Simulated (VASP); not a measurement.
Crystal: TiAu.

```xyz
2
Lattice="3.2540 0.0000 0.0000 0.0000 3.2540 0.0000 0.0000 0.0000 3.2540" Properties=species:S:1:pos:R:3 pbc="T T T"
Au    0.0000    0.0000    0.0000
Ti    1.6270    1.6270    1.6270
```

Measurements of this composition are mostly on another form, of space group No. 51.

```yaml
Program: VASP 6.6.1
Task: single point
Functional: PBEsol
Potentials_or_basis: VASP PAW PBE potentials, release 64 (Au, Ti_sv)
Cutoff: 520 eV
k_mesh: 8 × 8 × 8
Occupations: fermi-dirac, width 0.05 eV
Spin: no spin polarisation
```

On this cell: pressure -5.1 GPa; largest force zero by symmetry; band gap on the k mesh none (metal or under the smearing width).

The same run follows on a disturbed copy (atoms moved at random, drawn with an rms of 0.05 Å):

```
Au Ti
1.0
     3.25400    0.00000    0.00000
     0.00000    3.25400    0.00000
     0.00000    0.00000    3.25400
Au Ti
1 1
Direct
  0.00425 0.98622 0.00739
  0.50773 0.50290 0.50176
```

Problem. What changes?

Solution. The energy (extrapolated to zero smearing) moves by +2.0 meV/atom; pressure -5.0 GPa; largest force 0.136 eV/Å; band gap on the k mesh none (metal or under the smearing width).

Forces in eV/Å, atoms in the order of the input:
```
Au   0.027  0.126 -0.044
Ti  -0.027 -0.126  0.044
```

Stress tensor (GPa, compression positive):
```
-5.00  0.03 -0.01
 0.03 -5.02 -0.05
-0.01 -0.05 -5.00
```

Caveats: the PAW data sets were made with another functional, which shifts forces and pressure a little.

Timing: of two timed runs behind this (PBEsol single point; inputs of 2 atoms), the shorter needed 18 s of wall time and the longer 2 min, on one MPI rank of Intel Xeon Platinum 8175M (Skylake/Cascade Lake). Launch command: `mpirun -np 1 vasp_std > vasp.out`. The hosts were shared, so the times are rough.
